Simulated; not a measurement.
**Zr: stiffness from a series of strains**

```yaml
crystal:
  lattice:
    - [-1.81000, 1.81000, 1.81000]
    - [1.81000, -1.81000, 1.81000]
    - [1.81000, 1.81000, -1.81000]
  atoms:
    - { symbol: Zr, position: [0.00000, 0.00000, 0.00000] }
```

The geometry is COD entry 9008559, unchecked; take it as a test cell.

These are results of DFT, PBE, all-electron LAPW, scalar-relativistic, not measurements.

The runs use a Γ-centred 14×14×14 k mesh, Fermi–Dirac smearing of 0.08 eV, basis error target 0.5 meV/atom, no spin polarisation.

The strain is applied along the Cartesian axes of the cell as listed (γ is the engineering shear, twice εxy = εyz = εzx). Fractional coordinates are held (clamped ions).

σ is the change of stress from the unstrained cell, whose pressure is -3.02 GPa (positive in compression); in σ tension is positive, so slopes are stress–strain coefficients at that pressure. In a metal the k mesh adds noise.

Only quantities that a quadratic follows smoothly over the whole series are listed; rougher ones are left out.

```csv
γ,σxy (GPa)
-0.0300,-0.69
-0.0200,-0.51
-0.0100,-0.28
0.0000,0.00
0.0200,0.64
0.0300,0.97
```

Problem. Fit the series and read off the stiffness at zero strain.

Solution. Least-squares fits y = p0 + p1 x + p2 x² to the rows give σxy (GPa): p1 = 28, p2 = 160. So C44 (clamped ions) = 28 GPa.

Problem. One run, at γ = 0.0100, is withheld. Predict its row.

Solution. The fits give 0.29; the run gave 0.31.

Time and hardware: 7 timed runs behind this needed 8.1 to 18 s of wall time each (median 17 s), on one thread of AMD EPYC 7B13 (Zen 3), where recorded. Launch command of the longest: `dft run input.yaml --threads 1 --pin off --max-ram 3072MiB --backend cpu --events-out ev --progress --plain --runs-dir out`. Some hosts were shared with other jobs. The program was a development build.
